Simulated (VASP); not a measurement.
CuCl: optical spectrum with PBE

Crystal: CuCl.

```
CELL_PARAMETERS angstrom
3.91000 0.00000 0.00000
-1.95500 3.38616 0.00000
0.00000 0.00000 6.42000
ATOMIC_POSITIONS crystal
Cu 0.66667 0.33333 0.50000
Cu 0.33333 0.66667 0.00000
Cl 0.66667 0.33333 0.88500
Cl 0.33333 0.66667 0.38500
```

```json
{
 "Program": "VASP 6.6.1",
 "Task": "optical spectrum",
 "Functional": "PBE",
 "Potentials or basis": "VASP PAW PBE potentials, release 64 (Cu, Cl)",
 "Cutoff": "520 eV",
 "k mesh": "8 × 8 × 4",
 "Occupations": "gaussian, width 0.02 eV",
 "Spin": "no spin polarisation",
 "Further INCAR settings": "ALGO = Normal; EDIFF = 1e-07; NBANDS = 42"
}
```

```json
{
 "Pressure": "-2.4 GPa",
 "Largest force": "0.047 eV/Å",
 "Band gap on the k mesh": "0.44 eV, direct"
}
```

Forces in eV/Å, atoms in the order of the input:
```
Cu   0.000  0.000  0.047
Cu   0.000  0.000  0.047
Cl   0.000  0.000 -0.047
Cl   0.000  0.000 -0.047
```

Stress tensor (GPa, compression positive):
```
-2.23  0.00  0.00
 0.00 -2.23  0.00
 0.00  0.00 -2.68
```

Levels at points of the mesh, in eV from the valence-band top:
```
           k point  band 16  band 17  band 18  band 19  band 20  band 21
(0.00, 0.00, 0.00)    -0.22     0.00     0.00     0.44     2.53     6.48
(0.50, 0.00, 0.00)    -0.98    -0.56    -0.55     3.19     3.90     4.76
(0.00, 0.00, 0.50)    -0.22    -0.22    -0.22     2.02     2.02     5.73
(0.50, 0.00, 0.50)    -0.78    -0.76    -0.76     3.27     3.27     5.15
```

Dielectric function (mean over the directions given):
| energy (eV) | real part | imaginary part |
| --- | --- | --- |
| 0.28 | 6.38 | 0.59 |
| 1.29 | 4.25 | 1.18 |
| 2.31 | 4.75 | 0.89 |
| 3.32 | 5.38 | 1.66 |
| 4.34 | 4.51 | 1.89 |
| 5.45 | 6.20 | 2.16 |
| 6.46 | 3.21 | 3.45 |
| 7.48 | 4.26 | 6.20 |
| 8.50 | 0.51 | 4.61 |
| 9.51 | 0.49 | 2.42 |
| 10.62 | -0.55 | 2.70 |
| 11.64 | -0.26 | 3.45 |
| 12.65 | -0.54 | 1.92 |
| 13.67 | -0.65 | 1.35 |
| 14.68 | -0.24 | 1.25 |
| 15.79 | 0.00 | 0.77 |
| 16.81 | 0.22 | 0.89 |
| 17.82 | 0.09 | 1.09 |
| 18.84 | -0.08 | 0.71 |
| 19.95 | 0.00 | 0.62 |

Run time: 53 s on 1 thread of Intel(R) Xeon(R) 6975P-C (Granite Rapids) (shared host), peak memory 0.31 GiB.

Caveat: spectra need much finer meshes, so this one isn't converged; independent-particle spectra lack excitons. As with any semilocal functional, this PBE gap is likely too small.
